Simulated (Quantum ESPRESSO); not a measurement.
SnAs: equation of state with r2SCAN

SnAs:

```
Sn As
1.0
     0.00000    2.84050    2.84050
     2.84050    0.00000    2.84050
     2.84050    2.84050    0.00000
Sn As
1 1
Direct
  0.00000 0.00000 0.00000
  0.50000 0.50000 0.50000
```

| Quantity | Value |
| --- | --- |
| Program | Quantum ESPRESSO 7.5 |
| Task | equation of state |
| Functional | r2SCAN |
| Potentials or basis | SG15 PBE 1.2 |
| Cutoff | 952 eV |
| Density cutoff | 3810 eV |
| k mesh | 6 × 6 × 6 |
| Occupations | fermi-dirac, width 0.05 eV |
| Spin | no spin polarisation |

```json
{"Equilibrium volume": "23.69 Å³/atom", "Bulk modulus": "70 GPa", "Pressure derivative of the bulk modulus": "4.9"}
```

Energy against volume, from the lowest point:
```csv
volume (Å³/atom),energy (meV/atom)
21.543,50.69
22.002,30.00
22.460,15.19
22.918,5.62
23.377,0.72
23.835,0.00
24.294,3.00
```

All runs of the series together: 14 min on 2 threads of Intel(R) Xeon(R) 6975P-C (Granite Rapids), on a shared host.

Caveat: the potentials were made for another functional, which shifts forces and pressure. Zero-point motion and thermal expansion aren't in these numbers.
